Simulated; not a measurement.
BaSr4: pressure against volume

BaSr4, R-3m, a = 4.309 Å, c = 52.717 Å. The structure is a Materials Project entry; whether it is the stable form wasn't checked. The program: PBE, PAW, 420 eV, Γ-centred 9×9×9 mesh on 5 atoms, Gaussian smearing 0.10 eV; no spin polarisation. Shape and atoms are relaxed at each volume; pressure is positive in compression.

| V (Å³/atom) | P (GPa) |
| --- | --- |
| 49.729 | ? |
| 51.425 | 1.22 |
| 53.120 | 0.76 |
| 54.815 | 0.36 |
| 56.511 | 0.00 |
| 58.206 | -0.31 |
| 59.901 | -0.58 |
| 62.162 | -0.89 |

**Question.** Take V0 = 56.511 Å³/atom, fit the third-order Birch–Murnaghan form to the other rows, and predict the missing pressure.

**Answer.** With the Eulerian strain f = ½[(V0/V)^(2/3) − 1] and y = P/[3f(1 + 2f)^(5/2)], the form is the line y = B0 + 1.5 B0 (B0′ − 4) f. Rows (f, y): 0.03245, 10.71; 0.02106, 10.85; 0.01026, 11.12; -0.00975, 11.13; -0.01905, 11.18; -0.03078, 11.30. Means f = 0.0006983, y = 11.048; Σ(Δf)² = 0.003004, ΣΔfΔy = -0.02547; the slope is their ratio. y = 11.05 − 8.478 f GPa, so B0 = 11.1 GPa and B0′ = 4 + 2 × (-8.478)/(3 × 11.05) = 3.49. At V = 49.729, f = 0.04448, y = 10.673 and P = 1.76 GPa. The run gave 1.73 GPa, so the fit is 0.03 GPa too high, a small miss on the scale of the series.

Wall-clock times with 5 atoms in the input, where recorded: PBE fixed-volume relaxation (7 runs), 83 s to 2.2 min each; PBE cell relaxation, 2.8 min. They ran on one thread (processor not recorded). This isn't a like-for-like benchmark. The program was a development build.
